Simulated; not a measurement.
A calculation with the program of ScCu (ASE script, structure from a CIF):

File run.py:

```python
import json

import ase.io
import numpy as np

import dft as az

atoms = ase.io.read("ScCu.cif")
atoms.info.pop("occupancy", None)
atoms.set_initial_magnetic_moments([[0.6, 0.0, 0.0], [0.0, 0.0, 0.0]])

calculation = (
    az.Crystal.from_ase(atoms)
    .calculation()
    .kpoints(8, 8, 8)
    .functional(exchange="pbe", correlation="none")
    .pseudopotentials(kind="paw", source="dft")
    .spin("noncollinear", soc=False)
    .occupations(method="fermi_dirac", width=0.025)
    .density()
    .potential()
    .output_files(volumetric_format="npy")
    .electron_localization_function()
    .forces()
    .stress()
    .band_table(publish=True)
)
outcome = calculation.run(threads=2, events_out="events.jsonl")

report = outcome.report
for line in open("events.jsonl"):
    event = json.loads(line)
    if event["event"] == "scf_iter":
        d = event["data"]
        print(f"SCF {d['iter']:3d}  HF = {d['harris_foulkes_ev']:.6f} eV  dr2 = {d['dr2_ev']:.2e} eV")
    elif event["event"] in ("relax_step", "md_step"):
        d = event["data"]
        print(f"{event['event']} {d['step']:3d}  E = {d['lagrangian_ev']:.6f} eV")
np.set_printoptions(precision=5, suppress=True, linewidth=110)
print("converged:", report["converged"], "after", report["n_iterations"], "iterations")
print(f"free energy {report['free_energy_ev']:.6f} eV, Fermi level {report['fermi_energy_ev']:.4f} eV")
for key in ("band_edges_ev", "magnetization_mub", "site_moments_mub", "site_moments_nc_mub", "forces_ev_ang",
                "stress_gpa"):
    if report.get(key) is not None:
        print(key, np.array(report[key]), sep="\n")
```

ScCu.cif

```cif
data_ScCu
_cell_length_a 3.25600000
_cell_length_b 3.25600000
_cell_length_c 3.25600000
_cell_angle_alpha 90.00000000
_cell_angle_beta 90.00000000
_cell_angle_gamma 90.00000000
_space_group_name_H-M_alt 'Pm-3m'
_space_group_name_Hall '-P 4 2 3'
_space_group_IT_number 221
loop_
_space_group_symop_operation_xyz
'x,y,z'
'-x,-y,-z'
'-y,x,z'
'y,-x,-z'
'-x,-y,z'
'x,y,-z'
'y,-x,z'
'-y,x,-z'
'x,-y,-z'
'-x,y,z'
'-y,-x,-z'
'y,x,z'
'-x,y,-z'
'x,-y,z'
'y,x,-z'
'-y,-x,z'
'z,x,y'
'-z,-x,-y'
'z,-y,x'
'-z,y,-x'
'z,-x,-y'
'-z,x,y'
'z,y,-x'
'-z,-y,x'
'-z,x,-y'
'z,-x,y'
'-z,-y,-x'
'z,y,x'
'-z,-x,y'
'z,x,-y'
'-z,y,x'
'z,-y,-x'
'y,z,x'
'-y,-z,-x'
'x,z,-y'
'-x,-z,y'
'-y,z,-x'
'y,-z,x'
'-x,z,y'
'x,-z,-y'
'-y,-z,x'
'y,z,-x'
'-x,-z,-y'
'x,z,y'
'y,-z,-x'
'-y,z,x'
'x,-z,y'
'-x,z,-y'
loop_
_atom_site_label
_atom_site_type_symbol
_atom_site_symmetry_multiplicity
_atom_site_Wyckoff_symbol
_atom_site_fract_x
_atom_site_fract_y
_atom_site_fract_z
_atom_site_occupancy
Cu1 Cu 1 a 0.0000000000 0.0000000000 0.0000000000 1
Sc1 Sc 1 b 0.5000000000 0.5000000000 0.5000000000 1
```

Potentials or basis: built-in PAW earlier set.

Command:

```console
$ python run.py
```

Problem. Write the same calculation in another form: native input, structure typed inline.

Solution. As run:

input.yaml

```yaml
crystal:
  lattice:
    - [3.256, 0.0, 0.0]
    - [0.0, 3.256, 0.0]
    - [0.0, 0.0, 3.256]
  atoms:
    - { symbol: Cu, position: [0.0, 0.0, 0.0], spin: 0.6, spin_axis: [0.6, 0.0, 0.0] }
    - { symbol: Sc, position: [0.5, 0.5, 0.5] }
hamiltonian:
  xc: { exchange: pbe, correlation: none }
  pseudopotentials: { kind: paw, source: dft }
magnetization:
  noncollinear: true
  spin_orbit: false
kpoints:
  mp_grid: { grid: [8, 8, 8] }
scf:
  occupations: { method: fermi_dirac, width: 0.025 }
output:
  forces: true
  stress: true
  eigenvalues: true
  write_density: true
  write_potential: true
  elf: true
  volumetric_format: npy
```

Potentials or basis: built-in PAW earlier set.

Command:

```sh
$ dft run input.yaml --threads 2 --pin off --max-ram 5120MiB --backend cpu --events-out ev --progress --plain --runs-dir out
```

Both were run:

|  | ASE script, structure from a CIF | native input, structure typed inline |
| --- | --- | --- |
| Pressure | 11.6 GPa | 11.6 GPa |
| Band gap on the k mesh | none (metal or under the smearing width) | none (metal or under the smearing width) |
| Net moment | 0.00 μB per cell | 0.00 μB per cell |
| Absolute moment | 0.00 μB per cell | 0.00 μB per cell |

Keys that steer only the numerical path or the files written may differ.

Caveat: the PAW data sets come from PBE, with cores solved anew for the run's functional, which leaves a small shift of forces and pressure; the starting moments weren't kept.

Time and hardware: of two timed runs behind this (inputs of 2 atoms), the shorter took 20 s of wall time and the longer 21 s, on 2 threads of Arm Neoverse V1. The hosts were shared with other jobs. The program was a development build.
